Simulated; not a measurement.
Crystal: TlCrTe2.

```
Tl Te Cr
1.0
     4.10983    0.00000    0.00000
    -2.05492    3.55922    0.00000
     0.00000    0.00000    7.94888
Tl Te Cr
1 2 1
Cartesian
  0.0000 0.0000 0.0000
  0.0000 2.3728 2.5174
  2.0549 1.1864 5.4315
  0.0000 0.0000 3.9744
```

The cell comes from a database or a generator and needn't be the stable form of this composition.

Base run:

| Property | Result |
| --- | --- |
| Program | unnamed code |
| Functional | r2SCAN |
| Potentials or basis | built-in PAW |
| Cutoff | 500 eV (not typed: the program's choice for these potentials) |
| k mesh | 8 × 8 × 4 |
| Occupations | fermi-dirac, width 0.05 eV |
| Spin | collinear spin, ferromagnetic start |
| Starting moments | [0.0, 0.0, 0.0, 3.0] μB |
| Hubbard terms | Cr d U = 6 eV |

Its results: band gap on the k mesh none (metal or under the smearing width); pressure 3.4 GPa; net moment 3.10 μB per cell; site moments Tl -0.05; Te -0.36; Cr +3.95 μB; largest force 0.657 eV/Å.

**Question.** After a change of settings the same cell gave: band gap on the k mesh none (metal or under the smearing width); pressure 2.9 GPa; net moment 3.08 μB per cell; site moments Tl -0.05; Te -0.34; Cr +3.87 μB; largest force 0.546 eV/Å. Which change was it?
A. hubbard terms from Cr d U = 6 eV to Cr d U = 5 eV
B. hubbard terms from Cr d U = 6 eV to Cr d U = 8 eV
C. hubbard terms from Cr d U = 6 eV to none; hubbard projectors from ortho-atomic (the default) to none

**Answer.** A.

Caveats: the magnetic or orbital state may not be the lowest; spin-orbit coupling is left out, which moves the levels of the heavy elements; a cell with one magnetic atom can't hold antiferromagnetic order, which such compounds often take; the PAW data sets come from PBE, with cores solved anew for the run's functional, which leaves a small shift of forces and pressure; the U is typed as a test and isn't derived for this compound.

Wall-clock times with 4 atoms in the input: r2SCAN+U band structure (7 runs), 50 s to 6.9 min each; r2SCAN band structure, 61 s. They ran on 2 threads of Intel Xeon Platinum 8488C (Sapphire Rapids). Launch command: `dft run input.yaml --threads 2 --pin off --max-ram 5632MiB --backend cpu --events-out ev --progress --plain --runs-dir out`. This isn't a like-for-like benchmark. The hosts were shared, and the program was a development build.
